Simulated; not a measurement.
Here is a calculation.

The input input.yaml:

```yaml
crystal:
  lattice:
    - [4.144, 0.0, 0.0]
    - [0.0, 4.144, 0.0]
    - [0.0, 0.0, 4.144]
  atoms:
    - { symbol: In, position: [0.0, 0.0, 0.0] }
    - { symbol: Ag, position: [0.5, 0.5, 0.0] }
    - { symbol: Ag, position: [0.5, 0.0, 0.5] }
    - { symbol: Ag, position: [0.0, 0.5, 0.5] }
hamiltonian:
  xc: pbesol
  pseudopotentials: { kind: paw }
kpoints:
  mp_grid: { grid: [6, 6, 6] }
scf:
  occupations: { method: fermi_dirac, width: 0.05 }
phonons:
  method: dfpt
```

Potentials or basis: built-in PAW.

The run is started by

```console
$ dft run input.yaml --threads 2 --pin off --max-ram 5632MiB --backend cpu --events-out ev --progress --plain --runs-dir out
```

**Question.** Estimate the highest phonon frequency at Γ.

**Answer.** 158 cm⁻¹.

**Question.** What does it give for the band gap on the k mesh?

**Answer.** None (metal or under the smearing width).

Phonon frequencies in cm⁻¹ (negative: imaginary):
```tsv
q point	frequencies
(0.000, 0.000, 0.000)	0 0 0 98 98 98 101 101 101 158 158 158
```

Cost: a run of the PBEsol phonon calculation behind this needed 33 s (wall time) on 2 threads of AMD EPYC 7R13 (Zen 3), with a peak memory of 0.89 GiB. The host was shared with other jobs. The program was a development build.
